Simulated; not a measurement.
What is wrong with this input? (NbP2)

The input below was meant for crystalline NbP2, with r2SCAN, plane waves and PAW.

```yaml
crystal:
  lattice:
    - [2.3516635083, -0.8741289437, 0.0]
    - [2.3516635083, 0.8741289437, 0.0]
    - [-1.9485580222, 0.0, 3.5046830554]
  atoms:
    - { symbol: Nb, position: [0.84014981, 0.84014981, 0.79883344] }
    - { symbol: Nb, position: [0.15985019, 0.15985019, 0.20116656] }
    - { symbol: P, position: [0.59729157, 0.59729157, 0.90151873] }
    - { symbol: P, position: [0.40270843, 0.40270843, 0.09848127] }
    - { symbol: P, position: [0.13267672, 0.13267672, 0.52639047] }
    - { symbol: P, position: [0.86732328, 0.86732328, 0.47360953] }
basis:
  ecutwfc: 500
kpoints:
  mp_grid: { grid: [12, 12, 6] }
hamiltonian:
  xc: r2scan
scf:
  occupations: { method: gaussian, width: 0.1 }
  max_iter: 90
output:
  forces: true
  stress: true
  eigenvalues: true
```

Command:

```bash
dft run input.yaml --threads 1 --pin off --max-ram 2560MiB --backend cpu --events-out ev --progress --plain --runs-dir out
```

Output, shortened (HF is the Harris–Foulkes energy, dr2 the density residual in eV):

```text
Pseudopotential: Nb, paw, valence charge 13, recommended cutoff 500 eV (meta_gga)
Pseudopotential: P, paw, valence charge 5, recommended cutoff 500 eV (meta_gga)
Crystal: 6 atoms, lattice volume = 14.409 Å³
Basis set: ecut = 500 eV, 359 PW (Γ), exchange–correlation on 80×80×120 points (64 copies of the dense FFT grid, shifted against one another)
Bands: 29, of which v1, the nominal top of the filled ones, is band 23 counted from 1 (22 counted from 0)
Symmetry: 4 space group operations
Space group: C2/m (ITA 12), of the structure as read, at distance tolerance 2.4e-5 Å
k-points: 242 of 864
PAW frozen core: Nb, regenerated for the run's functional (the file was generated under x = pbe(κ = 0.804, μ = 0.2195), c = pbe(β = 0.0667))
PAW frozen core: P, regenerated for the run's functional (the file was generated under x = pbe(κ = 0.804, μ = 0.2195), c = pbe(β = 0.0667))
Initial density: superposition of atomic densities, corrected by the library's trained network
SCF iter   1: HF=-12088.680498 eV  Δρ=4.49e0  dr2=1.05e3  dr2_τ=1.12e2
SCF iter   2: HF=-11649.478692 eV  Δρ=1.04e0  dr2=8.77e1  dr2_τ=6.03e1
SCF iter   3: HF=-11614.911909 eV  Δρ=2.13e-1  dr2=4.61e0  dr2_τ=3.55e0
SCF iter   4: HF=-11614.164094 eV  Δρ=7.84e-2  dr2=8.49e-1  dr2_τ=4.53e-1
   ...
SCF iter   8: HF=-11613.966289 eV  Δρ=9.56e-4  dr2=2.18e-5  dr2_τ=1.25e-5
SCF iter   9: HF=-11613.966318 eV  Δρ=1.11e-4  dr2=4.43e-7  dr2_τ=2.61e-7
SCF iter  10: F=-11613.966327 eV  HF=-11613.966327 eV  Δρ=1.67e-5  dr2=1.36e-8  dr2_τ=8.61e-9
SCF 1 converged in 10 iterations: F = -11613.966327 eV  dr2 = 1.36e-8
  Residual-converged pass: ⟨swp⟩=1.2  max |occ|·‖R‖ = 4.7e-6 eV (tolerance 6.7e-6 eV) dr2=1.36e-8  dr2_τ=8.61e-9  dr2_onsite=2.07e-9  max |Δocc| = 5.6e-7
SCF converged after 10 iterations
Free energy (F): -11613.966327 eV
E sigma→0 (E₀):  -11613.962952 eV
Entropy (-TS):   -0.006749 eV (-1.125 meV/atom)
Fermi energy:    89.757479 eV
--- Forces (eV/Å), atoms counted from 1 ---
  atom   1  Nb   -29.43766063     0.00000000   -44.45816437
  atom   2  Nb    29.43766063    -0.00000000    44.45816437
  atom   3  P     62.20623475    -0.00000000   -61.06788582
  atom   4  P    -62.20623475     0.00000000    61.06788582
  atom   5  P      8.83566478     0.00000000   -20.60561032
  atom   6  P     -8.83566478    -0.00000000    20.60561032
--- Stress (GPa, compression-positive) ---
    11060.543644      -0.000000     356.319650
       -0.000000    9472.047431       0.000000
      356.319607       0.000000   10566.811579
  P = ⅓ Tr σ = 10366.4676 GPa (103664.676 kbar)
```

Problem. The run finished without an error. What is wrong all the same?

Solution. The fault is lattice vectors converted from bohr twice. Every length is 0.529 of its true value, so the cell is crushed to 15 % of its volume. The cure is the vectors in angstrom.

Fix (which also takes the iteration limit of the reference run):

```diff
 crystal:
   lattice:
-    - [2.3516635083, -0.8741289437, 0.0]
-    - [2.3516635083, 0.8741289437, 0.0]
-    - [-1.9485580222, 0.0, 3.5046830554]
+    - [4.4440017392, -1.6518649596, 0.0]
+    - [4.4440017392, 1.6518649596, 0.0]
+    - [-3.6822424675, 0.0, 6.6228937678]
 scf:
-  max_iter: 90
```

With the mended input the run converges and gives a pressure of -1.17 GPa, a largest force of 0.102 eV/Å, no gap. The faulty run's energy lay 92.43 eV per atom higher.

The mended run took 2.8 min on 1 thread of Intel(R) Xeon(R) Processor @ 2.50GHz (Skylake/Cascade Lake), on a shared host, peak memory 1.1 GiB.